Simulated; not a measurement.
**K$_{3}$Sb: frozen-core PAW against all-electron methods**

```
K Sb
1.0
     0.00000    4.22756    4.22756
     4.22756    0.00000    4.22756
     4.22756    4.22756    0.00000
K Sb
3 1
Direct
  0.50000 0.50000 0.50000
  0.75000 0.75000 0.75000
  0.25000 0.25000 0.25000
  0.00000 0.00000 0.00000
```

Atoms are numbered in the order listed.

The cell is the one relaxed in the Materials Project (mp-10159), not relaxed further here; entries there can be hypothetical.

No spin–orbit coupling, which matters for the heavy atoms here.

Levels of theory: DFT, r2SCAN, PAW with the program's default frozen-core files, scalar-relativistic; DFT, r2SCAN, all-electron LAPW, scalar-relativistic.

For PAW: a Γ-centred 6×6×6 k mesh, Fermi–Dirac smearing of 0.02 eV, cutoff 500 eV, no spin polarisation; the PAW files were made with PBE, and the program remakes their frozen cores for this functional. LAPW targets a basis error of 0.5 meV/atom. The runs share mesh, smearing and spin set-up. Plane-wave (PAW) pressures include the program's estimate of the Pulay term.

Stress and pressure are positive in compression.

Levels count from the top of the valence band.

PAW results:

```
                      quantity     PAW
                pressure (GPa)   -0.01
                 band gap (eV)   1.333
highest filled level at X (eV)  -0.058
  lowest empty level at X (eV)   1.962
highest filled level at U (eV)  -0.082
  lowest empty level at U (eV)   2.355
highest filled level at K (eV)  -0.082
  lowest empty level at K (eV)   2.355
```

Problem. What does all-electron LAPW give for the same quantities?

Solution. 
```csv
quantity,LAPW
pressure (GPa),-0.01
band gap (eV),1.335
highest filled level at X (eV),-0.059
lowest empty level at X (eV),1.962
highest filled level at U (eV),-0.083
lowest empty level at U (eV),2.355
highest filled level at K (eV),-0.083
lowest empty level at K (eV),2.355
```

Of two timed runs behind this (inputs of 4 atoms), the shorter needed 25 s of wall time and the longer 32 s, on one thread (processor not recorded). The program was a development build.
